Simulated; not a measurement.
Relax this structure to zero stress and force, keeping its symmetry:

```
Ti Rh
1.0
     2.96601    0.00000    0.00000
     0.00000    2.96601    0.00000
     0.00000    0.00000    3.40660
Ti Rh
1 1
Direct
  0.50000 0.50000 0.50000
  0.00000 0.00000 0.00000
```

Level of theory: DFT PBE+D3(BJ), scalar-relativistic, plane waves, PAW.

Cutoff 420 eV; k points 14×14×12 on the computed 2-atom cell (Γ-centred); Gaussian smearing, width 0.10 eV; no spin polarisation.

Task: What does it relax to?

Result: The volume drops by 0.55 Å³/atom to 14.43 Å³/atom, and the energy falls by 12.8 meV/atom. Final structure:
```
Ti Rh
1.0
     2.92790    0.00000    0.00000
     0.00000    2.92790    0.00000
     0.00000    0.00000    3.36709
Ti Rh
1 1
Cartesian
  1.4640 1.4640 1.6835
  0.0000 0.0000 0.0000
```

Cost: 1 run of about 0.55 core-minutes, on Arm Neoverse V2 (shared hosts).